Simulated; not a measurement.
# Fe: the order of phases at one pressure

Aim: bring Fe in several structures (bcc, hcp, diamond, dhcp, sc) to one pressure and rank them by enthalpy. The pressure is set by scaling the first phase. The runs shown use PAW.

Program: an electronic-structure code. Level of theory: DFT, PBE, PAW with the program's default frozen-core files, scalar-relativistic. These are calculated values, not measurements.

## 1. The system as given

The structure is cubic, space group Im-3m (No. 229). The conventional cell has a = 2.833 Å, b = 2.833 Å, c = 2.833 Å, α = 90.00°, β = 90.00°, γ = 90.00°. Fe (site symmetry m-3m) is surrounded by 8 Fe at 2.45 Å.

As a file:

```
Fe
1.0
    -1.41631    1.41631    1.41631
     1.41631   -1.41631    1.41631
     1.41631    1.41631   -1.41631
Fe
1
Direct
  0.00000 0.00000 0.00000
```

## 2. Cell relaxed at zero pressure, PAW

input.yaml

```yaml
crystal:
  lattice:
    - [-1.4163059443, 1.4163059443, 1.4163059443]
    - [1.4163059443, -1.4163059443, 1.4163059443]
    - [1.4163059443, 1.4163059443, -1.4163059443]
  atoms:
    - { symbol: Fe, position: [0.0, 0.0, 0.0], spin: 2.5 }
magnetization:
  spin_polarized: true
kpoints:
  mp_grid: { grid: [21, 21, 21] }
scf:
  occupations: { method: fermi_dirac, width: 0.08 }
hamiltonian:
  xc: pbe
  pseudopotentials: { kind: paw }
output:
  forces: true
  stress: true
relax:
  f_tol: 0.005
  max_steps: 40
  cell: {}
```

On the command line:

```
> dft run input.yaml --threads 2 --pin off --max-ram 7168MiB --backend cpu --events-out ev --progress --plain --runs-dir out
```

The runs that follow: Volume scaled by 0.718, to set the pressure, PAW; Bcc relaxed under pressure, PAW; Hcp relaxed under pressure, PAW; Diamond relaxed under pressure, PAW; Dhcp relaxed under pressure, PAW; Sc relaxed under pressure, PAW.

What does the calculation give? Wanted: pressure; lowest.

The runs gave:

```
    quantity                          value
    pressure                        140 GPa
lowest (PAW)  hcp, 79.5 meV/atom under dhcp
```

**Reading.** By PAW the order is hcp < dhcp < bcc < sc < diamond. Only these structures were tried, with electrons smeared by 0.08 eV and without vibrations, so the true ground state may be another. The k meshes differ between phases and weren't tested, which can move differences by some meV. Other magnetic orders may lie lower; this is the state that the run reached.

**Sources of the measured values.**

The phase is α-iron, space group Im-3m, stable at ambient pressure up to 911 °C and ferromagnetic below its Curie point. Values from reference works are called compiled below; they set the scale and are not fine tests.

The lattice constant is 2.83873 ± 0.00010 Å at room temperature and 4.2 GPa, from Rietveld refinement of neutron diffraction [2]. The bcc iron had formed by decomposition of a deuteride and made up just under half of the sample by mass [2]. A calculation should be compared at that pressure, since the lattice constant is larger at ambient pressure. In a 44 nm epitaxial film on MgO(001), EXAFS gives a nearest-neighbour distance of 2.467 ± 0.004 Å, with a general statistical error of 0.01 Å for such distances [5]. This is slightly below the usual bulk distance at ambient pressure.

The compiled room-temperature elastic constants are C₁₁ = 237, C₁₂ = 141 and C₄₄ = 116 GPa [1]. Polycrystalline iron has a Young's modulus of 213 GPa and a shear modulus of 83 GPa [8], which call for an orientational average of the calculated constants.

The compiled cohesive energy is 4.28 eV per atom at 0 K, relative to neutral ground-state atoms [7]. The α–γ transition at 911 °C takes up 0.90 kJ/mol [12]. It starts from paramagnetic iron, as the Curie point is 770 °C [10], so it does not measure the energy difference between ferromagnetic bcc and fcc iron at zero kelvin.

The same neutron refinement gives a moment of 2.1 ± 1.1 μB per atom [2], too uncertain to test a calculation; the usual value is roughly 2.2 μB. The compiled hyperfine field, from ⁵⁷Fe Mössbauer spectroscopy at 298 K, has a magnitude of 33.04 ± 0.03 T [3]; its sign is negative. The compiled spin-wave stiffness is 281 meV Å², one of several literature values between 266 and 310 meV Å² listed there [11], and the anisotropy constant K₁ is 4.8 × 10⁴ J/m³ at room temperature [9].

Low-temperature calorimetry gives a compiled electronic specific heat coefficient of 5.0 mJ/(mol K²) and a Debye temperature of 464 K [6]. The former includes many-body enhancement and so exceeds what the bare band density of states gives.

Valence-band photoemission at normal emission from epitaxial Fe on ZnSe(001) shows overlapping structures 0.3 and 0.8 eV below the Fermi level, and a further peak at 2.6 eV that is clear above two monolayers [13]. Earlier work on bulk Fe(001), quoted there, places the majority-spin features near Γ at 0.7 and 2.3 eV, and assigns a feature at 0.3 eV to minority spin [13]. Angular integration and photon energy may account for part of the difference. These are peak positions, not exact band energies at Γ, and correlation narrows the measured d bands relative to Kohn–Sham bands.

For the pure metal, the Fe 2p₃/₂ binding energy and the L₃ absorption edge both lie at 707.2 ± 0.1 eV [4]. Both involve a core hole, so neither should be compared with a ground-state core eigenvalue.

Sources

[1] a printed reference work, on elastic constants and waves in cubic crystals
[2] "Hexagonal Close-packed Iron Hydride behind the Conventional Phase Diagram" (2019, doi:10.1038/s41598-019-48817-7)
[3] a printed reference work, on Moessbauer parameters of iron-bearing minerals
[4] "Chemical Interaction and Electronic Structure in a Compositionally Complex Alloy: a Case Study by means of X-ray Absorption and X-ray Photoelectron Spectroscopy" (2020, arXiv:2009.11398)
[5] "Crystal structure and local ordering in epitaxial Fe$_{100-x}$Ga$_x$/MgO(001) films" (2018, arXiv:1802.08740)
[6] a printed reference work, on low temperature specific heats of metals
[7] a printed reference work, on covalent crystals and cohesive energies of elements
[8] a printed reference work, on elastic moduli of polycrystals and temperature coefficients
[9] a printed reference work, on magnetic properties of transition metals for spintronics
[10] a printed reference work, on magnetic properties of alloys, antiferromagnets and ferromagnetic elements
[11] a printed reference work, on exchange stiffness and micromagnetic parameters of ferromagnets
[12] a printed reference work, on enthalpies of phase change and heat capacities
[13] "Interface bonding of a ferromagnetic/semiconductor junction : a photoemission study of Fe/ZnSe(001)" (2006, arXiv:cond-mat/0601710)

Timing: 7 timed runs behind this took 4.4 to 75 s of wall time each (median 15 s), on 2 threads of Arm Neoverse V1. The hosts were shared with other jobs. The program was a development build.
